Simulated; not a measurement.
# CaGaSiH: moving Si off its site

CaGaSiH, P3m1, a = 4.091 Å, c = 4.763 Å (as given, not relaxed at this level: -2.3 GPa, forces to 0.03 eV/Å). The structure is a COD entry; whether it is the stable form wasn't checked. The program: PBEsol, PAW, 420 eV, Γ-centred 9×9×8 mesh on 4 atoms, Gaussian smearing 0.03 eV; no spin polarisation.

```xyz
4
Lattice="4.0911 0.0000 0.0000 -2.0456 3.5430 0.0000 0.0000 0.0000 4.7628" Properties=species:S:1:pos:R:3 pbc="T T T"
Ca    0.0000    2.3620    0.0000
Ga    0.0000    0.0000    2.6519
Si    2.0456    1.1810    2.0656
H     0.0000    0.0000    4.4056
```

Atom 3 (Si) moves by x along the unit vector (0.000, 0.000, 1.000), with its periodic images; all else is held. y is the free energy of the cell over the start, F the force along the path summed over the moved atoms.

```
  x (Å) y (meV) F (eV/Å)
-0.5000    590.3      2.44
-0.3750    325.6      1.79
-0.2500    141.6      1.15
-0.1250     35.5      0.55
 0.0000      0.0      0.03
 0.1250     23.4     -0.39
 0.2500     91.6     -0.69
 0.3750        ?         ?
 0.4375    247.9     -0.95
 0.5000    309.0     -1.00
```

**Question.** Fit y = c1 x + c2 x² + c3 x³ to the energies of the other rows, give the force constant, and predict energy and force of the missing row.

**Answer.** Least squares on the rows shown. y = −44.050 x + 1808.7 x² − 953.30 x³. The force constant is 2 c2 = 3.62 eV/Å², for the cell as given, at -2.3 GPa (for all images moving together, not for a lone atom). The force −dy/dx at the missing row is -0.91 eV/Å (computed -0.88). With a term in x⁴ added, the coefficient of x² becomes 1888, 4 % more, which shows how far this figure hangs on the form. At x = 0.3750 the fit asked for gives 187.6 meV. The run gave 190.5 meV, so the fit is 2.9 meV too low, within twice the rms miss on the fitted rows (2.9 meV).

Time and hardware: 9 of the runs behind this (PBEsol single point; inputs of 4 atoms) took 10 to 15 s of wall time each (median 10 s), on one thread of Arm Neoverse V2 (where recorded). Launch command of the longest: `dft run input.yaml --threads 1 --pin off --max-ram 2560MiB --backend cpu --events-out ev --progress --plain --runs-dir out`. Some hosts were shared, so the times are rough. The program was a development build.
